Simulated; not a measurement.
**A point defect in Te3As2**

These are results of an electronic-structure code, DFT PBEsol, scalar-relativistic, plane waves, PAW, not measurements. Run with 420 eV cutoff, 2×2×2 k-mesh, shifted by half a step, Gaussian smearing of 0.02 eV, collinear spin.

Host crystal, relaxed:

```
Te As
1.0
     7.07092   -2.01272   -0.06306
     7.07092    2.01272   -0.06306
    -0.95456    0.00000    9.69512
Te As
6 4
Direct
  0.02938 0.02938 0.28551
  0.97062 0.97062 0.71449
  0.78165 0.78165 0.34071
  0.21835 0.21835 0.65929
  0.37661 0.37661 0.03810
  0.62339 0.62339 0.96190
  0.20048 0.20048 0.14151
  0.79952 0.79952 0.85849
  0.61544 0.61544 0.44782
  0.38456 0.38456 0.55218
```

Supercell of 30 atoms, rows in host cell vectors: -1 2 0; 2 -1 0; 0 0 -1. Atoms relax at the host's cell, keeping the symmetry that the supercell leaves at the site. The cell is small, so energies carry finite-size errors of tenths of an eV. The host's Kohn–Sham gap is 0.22 eV. Atoms are taken from and returned to the elements' standard states.

Spin-orbit coupling is left out, which matters for the bands and energies of heavy elements. Starting moments were lost in some runs.

The defect is an interstitial at (0.375, 0.438, 0.300) of the host cell.

| charge | E_f at the valence band top (eV) | moment (μB) | largest move (Å) | atoms near the site |
| --- | --- | --- | --- | --- |
| 0 | -0.57 | 0.00 | 0.23 | 1 As at 2.60 Å, 2 Te at 2.73 Å, 1 Te at 2.76 Å, 1 Te at 2.79 Å, 1 Te at 2.80 Å, 1 As at 3.11 Å |

(1) Which element is it? Judge by the nearest distance in charge 0 and covalent radii.
A. Ca
B. Be
C. Sr
D. Li
E. P

## Answers

(1) D. The nearest neighbour is As at 2.60 Å, and the summed covalent radii with As are 2.15 Å for Be, 2.95 Å for Ca, 2.47 Å for Li, 2.26 Å for P, 3.14 Å for Sr, so Li fits best. Bonds can miss such sums by a tenth of an ångström or more.

Time and hardware: 5 of the runs behind this took 2.1 s to 12 min of wall time each (median 6.3 s), on 1 to 4 threads of AMD EPYC 9R45 (Zen 5) or Arm Neoverse V2 (where recorded). Among them: PBEsol single point (30 atoms), 8.1 s on 4 threads; PBEsol relaxation (31 atoms), 12 min on 4 threads. Launch command of the longest: `dft run input.yaml --threads 4 --pin off --max-ram 10240MiB --backend cpu --events-out ev --progress --plain --runs-dir out`. Each time covers all that its run computed. Some machines were shared, and the program was a development build.
